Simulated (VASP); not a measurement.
# WS2 in VASP: a series of runs

Aim: see how the results for WS2 move with the level of theory and the settings. Levels: PBE, PBEsol. Tasks: electron localisation function, relaxation of cell and atoms.

All numbers are computed with VASP 6.6.1; they aren't measurements. Logs are shortened: lines on timing, memory, paths and dates and some standing lists are left out, and cuts for length are marked.

**1. Starting point**

The cell holds a slab with vacuum, 9 atoms: a = 3.183 Å, b = 3.183 Å, c = 28.532 Å, α = 90.00°, β = 90.00°, γ = 120.00°.

**2. Electron localisation function, PBE**

Input file INCAR:

```
  PREC = Accurate
  ENCUT = 520
  EDIFF = 1E-6
  ISMEAR = 0
  SIGMA = 0.02
  LREAL = False
  LASPH = True
  NELM = 100
  ALGO = Normal
  ISIF = 2
  LWAVE = False
  LCHARG = True
  GGA = PE
  LELF = True
```

Input file KPOINTS:

```
regular mesh
0
Gamma
  7 7 1
```

Input file POSCAR:

```
WS2
1.0
    3.1829541699      0.0000000000      0.0000000000
   -1.5914770850      2.7565191702      0.0000000000
    0.0000000000      0.0000000000     28.5322178600
W S
3 6
Direct
    0.6666666667      0.3333333333      0.4343616800
    0.6666666667      0.3333333333      0.8855337800
    0.0000000000      0.0000000000      0.6592864300
    0.6666666667      0.3333333333      0.6046252100
    0.0000000000      0.0000000000      0.3797102500
    0.0000000000      0.0000000000      0.8308482800
    0.6666666667      0.3333333333      0.7139522100
    0.0000000000      0.0000000000      0.4890304200
    0.0000000000      0.0000000000      0.9401857300
```

Potentials or basis: VASP PAW PBE potentials, release 64 (W_sv, S).

Run with:

```console
$ cat potpaw_PBE.64/W_sv/POTCAR potpaw_PBE.64/S/POTCAR > POTCAR
$ mpirun -np 1 vasp_std > vasp.out
```

OUTCAR:

```text
PREC = Accurate
   ENCUT = 520
   EDIFF = 1E-6
   ISMEAR = 0
   LREAL = False
   LASPH = True
   NELM = 100
   ISIF = 2
   GGA = PE

 ion  position               nearest neighbor table
   1  0.667  0.333  0.434-   5 2.41   5 2.41   5 2.41   8 2.41   8 2.41   8 2.41
   2  0.667  0.333  0.886-   9 2.41   9 2.41   9 2.41   6 2.41   6 2.41   6 2.41
   3  0.000  0.000  0.659-   4 2.41   4 2.41   4 2.41   7 2.41   7 2.41   7 2.41
   4  0.667  0.333  0.605-   3 2.41   3 2.41   3 2.41
   5  0.000  0.000  0.380-   1 2.41   1 2.41   1 2.41
   6  0.000  0.000  0.831-   2 2.41   2 2.41   2 2.41
   7  0.667  0.333  0.714-   3 2.41   3 2.41   3 2.41
   8  0.000  0.000  0.489-   1 2.41   1 2.41   1 2.41
   9  0.000  0.000  0.940-   2 2.41   2 2.41   2 2.41

  LATTYP: Found a hexagonal cell.
 ALAT       =     3.1829541699
 C/A-ratio  =     8.9640680754

  Lattice vectors:

 A1 = (   3.1829541699,   0.0000000000,   0.0000000000)
 A2 = (  -1.5914770850,   2.7565191702,   0.0000000000)
 A3 = (   0.0000000000,   0.0000000000,  28.5322178600)

Analysis of symmetry for initial positions (statically):
=====================================================================
 Subroutine PRICEL returns:
 Original cell was already a primitive cell.

 Routine SETGRP: Setting up the symmetry group for a
 hexagonal supercell.

 Subroutine GETGRP returns: Found  6 space group operations
 (whereof  6 operations were pure point group operations)
 out of a pool of 24 trial point group operations.

The static configuration has the point symmetry C_3v.

Analysis of symmetry for dynamics (positions and initial velocities):
=====================================================================
 Subroutine PRICEL returns:
 Original cell was already a primitive cell.

 Routine SETGRP: Setting up the symmetry group for a
 hexagonal supercell.

 Subroutine GETGRP returns: Found  6 space group operations
 (whereof  6 operations were pure point group operations)
 out of a pool of 24 trial point group operations.

The dynamic configuration has the point symmetry C_3v.

 Subroutine INISYM returns: Found  6 space group operations
 (whereof  6 operations are pure point group operations),
 and found     1 'primitive' translations

----------------------------------------------------------------------------------------

                                     Primitive cell

  volume of cell :     250.3381

  direct lattice vectors                    reciprocal lattice vectors
     3.182954170  0.000000000  0.000000000     0.314173547  0.181388182  0.000000000
    -1.591477085  2.756519170  0.000000000     0.000000000  0.362776363  0.000000000
     0.000000000  0.000000000 28.532217860     0.000000000  0.000000000  0.035048099

  length of vectors
     3.182954170  3.182954170 28.532217860     0.362776363  0.362776363  0.035048099

  position of ions in fractional coordinates (direct lattice)
     0.666666667  0.333333333  0.434361680
     0.666666667  0.333333333  0.885533780
     0.000000000  0.000000000  0.659286430
     0.666666667  0.333333333  0.604625210
     0.000000000  0.000000000  0.379710250
     0.000000000  0.000000000  0.830848280
     0.666666667  0.333333333  0.713952210
     0.000000000  0.000000000  0.489030420
     0.000000000  0.000000000  0.940185730

  ion indices of the primitive-cell ions
   primitive index   ion index
                 1           1
                 2           2
                 3           3
                 4           4
                 5           5
                 6           6
                 7           7
                 8           8
                 9           9

----------------------------------------------------------------------------------------

 KPOINTS: regular mesh

Automatic generation of k-mesh.
 Grid dimensions read from file:
 generate k-points for:    7    7    1

 Generating k-lattice:

  Cartesian coordinates                     Fractional coordinates (reciprocal lattice)
     0.044881935  0.025912597  0.000000000     0.142857143  0.000000000  0.000000000
     0.000000000  0.051825195  0.000000000     0.000000000  0.142857143  0.000000000
     0.000000000  0.000000000  0.035048099     0.000000000  0.000000000  1.000000000

  Length of vectors
     0.051825195  0.051825195  0.035048099

  Shift w.r.t. Gamma in fractional coordinates (k-lattice)
     0.000000000  0.000000000  0.000000000

 Subroutine IBZKPT returns following result:
 ===========================================

 Found      8 irreducible k-points:

 Following reciprocal coordinates:
            Coordinates               Weight
  0.000000  0.000000  0.000000      1.000000
  0.142857  0.000000  0.000000      6.000000
  0.285714 -0.000000  0.000000      6.000000
  0.428571  0.000000  0.000000      6.000000
  0.142857  0.142857  0.000000      6.000000
  0.285714  0.142857  0.000000     12.000000
  0.428571  0.142857  0.000000      6.000000
  0.285714  0.285714  0.000000      6.000000
   k-points           NKPTS =      8   k-points in BZ     NKDIM =      8   number of bands    NBANDS=     46
   number of dos      NEDOS =    301   number of ions     NIONS =      9
   total plane-waves  NPLWV = 124416
   dimension x,y,z NGX =    24 NGY =   24 NGZ =  216
   dimension x,y,z NGXF=    48 NGYF=   48 NGZF=  432
   ions per type =               3   6
   NGX,Y,Z   is equivalent  to a cutoff of  12.54, 12.54, 12.59 a.u.
   NGXF,Y,Z  is equivalent  to a cutoff of  25.07, 25.07, 25.17 a.u.
 SYSTEM =  unknown system
   PREC   = accura    normal or accurate (medium, high low for compatibility)
   ISTART =      0    job   : 0-new  1-cont  2-samecut
   ICHARG =      2    charge: 1-file 2-atom 10-const
   ISPIN  =      1    spin polarized calculation?
   LNONCOLLINEAR =      F non collinear calculations
   LSORBIT =      F    spin-orbit coupling
   LASPH  =      T    aspherical Exc in radial PAW
   ENCUT  =  520.0 eV  38.22 Ry    6.18 a.u.   5.92  5.92 53.05*2*pi/ulx,y,z
   NELM   =    100;   NELMIN=  2; NELMDL= -5     # of ELM steps
   EDIFF  = 0.1E-05   stopping-criterion for ELM
   LREAL  =      F    real-space projection
   EDIFFG = 0.1E-04   stopping-criterion for IOM
   NSW    =      0    number of steps for IOM
   IBRION =     -1    ionic relax: 0-MD 1-quasi-New 2-CG
   NFREE  =      0    steps in history (QN), initial steepest desc. (CG)
   ISIF   =      2    stress and relaxation
   ISYM   =      2    0-nonsym 1-usesym 2-fastsym
   POTIM  = 0.5000    time-step for ionic-motion
   TEBEG  =    0.0;   TEEND  =   0.0 temperature during run
   PSTRESS=    0.0 pullay stress
   NELECT =      78.0000    total number of electrons
   NUPDOWN=      -1.0000    fix difference up-down
   EMIN   =  10.00;   EMAX   =-10.00  energy-range for DOS
   EFERMI =   0.00;   METHOD = LEGACY
   ISMEAR =     0;   SIGMA  =   0.02  broadening in eV -4-tet -1-fermi 0-gaus
   EFERMI_NEDOS =   21; number of points for ismear=-14 and -15
   IALGO  =     38    algorithm
   IMIX   =      4    mixing-type and parameters
     AMIX     =   0.40;   BMIX     =  1.00
     AMIX_MAG =   1.60;   BMIX_MAG =  1.00
  volume/ion in A,a.u.               =      27.82       187.71
  Fermi-wavevector in a.u.,A,eV,Ry     =   1.109849  2.097311 16.759190  1.231766
  Thomas-Fermi vector in A             =   2.246394
   LORBIT       =      0    0 simple, 1 ext, 2 COOP (PROOUT), +10 PAW based schemes
   GGA     = PE    functional components
   LHFCALC =     F    Hartree Fock is set to
   AEXX    =    0.0000 exact exchange contribution
   IVDW    =     0    specifies the selected vdW correction
   LEPSILON=     F    determine dielectric tensor
   LRPA    =     F    only Hartree local field effects (RPA)
 non-spin polarized calculation
 Gauss-broadening in eV      SIGMA  =   0.02
  energy-cutoff  :      520.00
  volume of cell :      250.34
 maximum number of plane-waves:      6780
 NGX is ok and might be reduce to    24
   NGX = 11   NGY = 11   NGZ =107

 number of electron      78.0000002 magnetization

 Free energy of the ion-electron system (eV)
  ---------------------------------------------------
  ext. energy  EPLUGINS =         0.00000000
  ---------------------------------------------------
  free energy    TOTEN  =       -70.98927511 eV

  energy without entropy =      -70.98927511  energy(sigma->0) =      -70.98927511

 E-fermi :   2.9479     XC(G=0):  -7.4598

 val. band max:        2.7342139939   @ k =   0.0000   0.0000   0.0000
 cond. band min:       4.1995823376   @ k =   0.1429   0.1429   0.0000
 fundamental gap:      1.4653683437
 Fermi energy:         2.9478829976

 k-point     1 :       0.0000    0.0000    0.0000
  band No.  band energies     occupation
      1     -71.7182      2.00000
      2     -71.7167      2.00000
      3     -71.7166      2.00000
      4     -35.9551      2.00000
      5     -35.9534      2.00000
      6     -35.9532      2.00000
[... 38 lines left out ...]
     45       5.1960      0.00000
     46       5.3497      0.00000

 k-point     2 :       0.1429    0.0000    0.0000
  band No.  band energies     occupation
      1     -71.7151      2.00000
      2     -71.7135      2.00000
      3     -71.7135      2.00000
      4     -35.9436      2.00000
      5     -35.9418      2.00000
      6     -35.9416      2.00000
[... 38 lines left out ...]
     45       5.1101      0.00000
     46       5.1633      0.00000

 k-point     3 :       0.2857   -0.0000    0.0000
  band No.  band energies     occupation
      1     -71.7080      2.00000
      2     -71.7065      2.00000
      3     -71.7064      2.00000
      4     -36.0157      2.00000
      5     -36.0140      2.00000
      6     -36.0137      2.00000
[... 38 lines left out ...]
     45       5.0313      0.00000
     46       5.5690      0.00000

 k-point     4 :       0.4286    0.0000    0.0000
  band No.  band energies     occupation
      1     -71.7023      2.00000
      2     -71.7008      2.00000
      3     -71.7007      2.00000
      4     -36.1264      2.00000
      5     -36.1247      2.00000
      6     -36.1244      2.00000
[... 38 lines left out ...]
     45       5.4923      0.00000
     46       6.1198      0.00000

 k-point     5 :       0.1429    0.1429    0.0000
  band No.  band energies     occupation
      1     -71.7100      2.00000
      2     -71.7085      2.00000
      3     -71.7084      2.00000
      4     -35.9680      2.00000
      5     -35.9663      2.00000
      6     -35.9660      2.00000
[... 38 lines left out ...]
     45       5.0917      0.00000
     46       5.1001      0.00000

 k-point     6 :       0.2857    0.1429    0.0000
  band No.  band energies     occupation
      1     -71.7036      2.00000
      2     -71.7021      2.00000
      3     -71.7020      2.00000
      4     -36.0757      2.00000
      5     -36.0740      2.00000
      6     -36.0737      2.00000
[... 38 lines left out ...]
     45       5.3845      0.00000
     46       5.6437      0.00000

 k-point     7 :       0.4286    0.1429    0.0000
  band No.  band energies     occupation
      1     -71.7008      2.00000
      2     -71.6993      2.00000
      3     -71.6992      2.00000
      4     -36.1223      2.00000
      5     -36.1207      2.00000
      6     -36.1204      2.00000
[... 38 lines left out ...]
     45       5.8171      0.00000
     46       6.1019      0.00000

 k-point     8 :       0.2857    0.2857    0.0000
  band No.  band energies     occupation
      1     -71.7001      2.00000
      2     -71.6986      2.00000
      3     -71.6985      2.00000
      4     -36.0800      2.00000
      5     -36.0784      2.00000
      6     -36.0781      2.00000
[... 38 lines left out ...]
     45       5.9285      0.00000
     46       5.9496      0.00000

------------------------ aborting loop because EDIFF is reached ----------------------------------------

  FORCE on cell =-STRESS in cart. coord.  units (eV):
  Direction    XX          YY          ZZ          XY          YZ          ZX
  --------------------------------------------------------------------------------------
  -------------------------------------------------------------------------------------
  Total        1.3782608      1.3782608      2.9363938     -0.0000000      0.0000000      0.0000000
  in kB        8.8209437      8.8209437     18.7930794     -0.0000000      0.0000000      0.0000000
  external PRESSURE =      12.1449890 kB  Pullay stress =       0.0000000 kB

 VOLUME and BASIS-vectors are now :
 -----------------------------------------------------------------------------
  energy-cutoff  :      520.00
  volume of cell :      250.34
      direct lattice vectors                 reciprocal lattice vectors
     3.182954170  0.000000000  0.000000000     0.314173547  0.181388182  0.000000000
    -1.591477085  2.756519170  0.000000000     0.000000000  0.362776363  0.000000000
     0.000000000  0.000000000 28.532217860     0.000000000  0.000000000  0.035048099

 POSITION                                       TOTAL-FORCE (eV/Angst)
 -----------------------------------------------------------------------------------
      1.59148      0.91884     12.39330         0.000000     -0.000000     -0.012125
      1.59148      0.91884     25.26624         0.000000      0.000000      0.002660
      0.00000      0.00000     18.81090        -0.000000      0.000000      0.004098
      1.59148      0.91884     17.25130        -0.000000      0.000000     -0.206858
      0.00000      0.00000     10.83398         0.000000      0.000000     -0.266855
      0.00000      0.00000     23.70594         0.000000      0.000000     -0.201226
      1.59148      0.91884     20.37064        -0.000000      0.000000      0.210898
      0.00000      0.00000     13.95312         0.000000      0.000000      0.203802
      0.00000      0.00000     26.82558        -0.000000      0.000000      0.265606
 -----------------------------------------------------------------------------------
    total drift:                               -0.000000      0.000000     -0.000281

  FREE ENERGIE OF THE ION-ELECTRON SYSTEM (eV)
  ---------------------------------------------------
  free  energy   TOTEN  =       -70.9892751126 eV

  energy  without entropy=      -70.9892751126  energy(sigma->0) =      -70.98927511
```

Wall time 3 min (1 thread of Intel Xeon Platinum 8259CL at 2.50GHz (Skylake/Cascade Lake), shared host); peak memory 0.37 GiB.

What came out:

- Free energy: -70.9893 eV
- Largest force: 0.267 eV/Å
- Band gap on the k mesh: 1.47 eV, indirect (least direct gap 2.39 eV)

Forces in eV/Å, atoms in the order of the input:
```
W    0.000  0.000 -0.012
W    0.000  0.000  0.003
W    0.000  0.000  0.004
S    0.000  0.000 -0.207
S    0.000  0.000 -0.267
S    0.000  0.000 -0.201
S    0.000  0.000  0.211
S    0.000  0.000  0.204
S    0.000  0.000  0.266
```

Levels at points of the mesh, in eV from the valence-band top:
| k point | band 36 | band 37 | band 38 | band 39 | band 40 | band 41 | band 42 | band 43 |
| --- | --- | --- | --- | --- | --- | --- | --- | --- |
| (0.00, 0.00, 0.00) | -1.93 | -0.68 | -0.30 | 0.00 | 2.45 | 2.45 | 2.45 | 2.45 |

Caveat: spin-orbit coupling is left out, which moves the levels of the heavy elements. PBE gaps usually lie below the measured ones, often by a third to a half.

**3. Relaxation of cell and atoms, PBEsol**

Input file INCAR:

```
SYSTEM = WS2
ALGO = Normal
EDIFF = 1E-7
EDIFFG = -0.02
ENCUT = 600
GGA = PS
IBRION = 2
ISIF = 3
ISMEAR = 0
KPAR = 4
LASPH = .TRUE.
LCHARG = .FALSE.
LREAL = .FALSE.
LWAVE = .FALSE.
NELM = 80
NSW = 40
PREC = Accurate
SIGMA = 0.02
```

Input file KPOINTS:

```
k-points
0
G
  8 8 1
  0 0 0
```

POSCAR is that of step 2.

Potentials or basis: VASP PAW PBE potentials, release 64 (W_sv, S).

Run with:

```console
$ cat potpaw_PBE.64/W_sv/POTCAR potpaw_PBE.64/S/POTCAR > POTCAR
$ mpirun -np 4 vasp_std > vasp.out
```

Wall time 6.8 min (4 MPI ranks of Intel Xeon Platinum 8259CL at 2.50GHz (Skylake/Cascade Lake), shared host); peak memory 0.55 GiB.

The run converged. Its results:

```
Free energy                            : -75.8029 eV
Relaxed volume                         : 27.27 Å³/atom
Relaxed cell                           : a = 3.147 Å, b = 3.147 Å, c = 28.610 Å, α = 90.00°, β = 90.00°, γ = 120.00°
Space group after relaxing (to 0.05 Å) : P-6m2 (No. 187)
Energy gained by relaxing              : 4.4 meV/atom
Ionic steps                            : 5
Largest force after relaxing           : 0.013 eV/Å
Band gap on the k mesh                 : 1.56 eV, indirect (least direct gap 2.35 eV)
```

Forces in eV/Å, atoms in the order of the input:
```
W    0.000  0.000  0.005
W    0.000  0.000 -0.004
W    0.000  0.000  0.000
S    0.000  0.000 -0.009
S    0.000  0.000 -0.006
S    0.000  0.000 -0.013
S    0.000  0.000  0.012
S    0.000  0.000  0.011
S    0.000  0.000  0.004
```

The path:
```
step  energy change (eV)  largest force (eV/Å)  pressure (GPa)  volume (Å³)
   1              0.0000                0.1007           -1.79       250.34
   2              0.0420                0.6727            3.54       239.25
   3             -0.0310                0.2027            0.19       245.89
   4             -0.0381                0.0743           -0.12       245.21
   5             -0.0396                0.0132           -0.03       245.42
```

Final structure:
```
W S
1.0
     3.14723    0.00000    0.00000
    -1.57362    2.72558    0.00000
     0.00000    0.00000   28.60982
W S
3 6
Cartesian
  1.5736 0.9085 12.4269
  1.5736 0.9085 25.3347
  0.0000 0.0000 18.8622
  1.5736 0.9085 17.2942
  0.0000 0.0000 10.8601
  3.1472 0.0000 23.7667
  1.5736 0.9085 20.4302
  0.0000 0.0000 13.9950
  0.0000 0.0000 26.9018
```

Levels at points of the mesh, in eV from the valence-band top:
```
           k point  band 36  band 37  band 38  band 39  band 40  band 41  band 42  band 43
(0.00, 0.00, 0.00)    -1.90    -0.74    -0.32     0.00     2.63     2.63     2.64     2.64
(0.50, 0.00, 0.00)    -1.50    -1.36    -1.32    -1.29     2.65     2.66     2.67     2.98
```

Caveat: the PAW data sets were made with another functional, which shifts forces and pressure a little; spin-orbit coupling is left out, which moves the levels of the heavy elements; without dispersion, layers of such crystals drift apart on relaxing, which shifts levels and gaps; volumes and pressures include the vacuum. A hybrid or GW would open this gap; PBEsol tends to underestimate it.
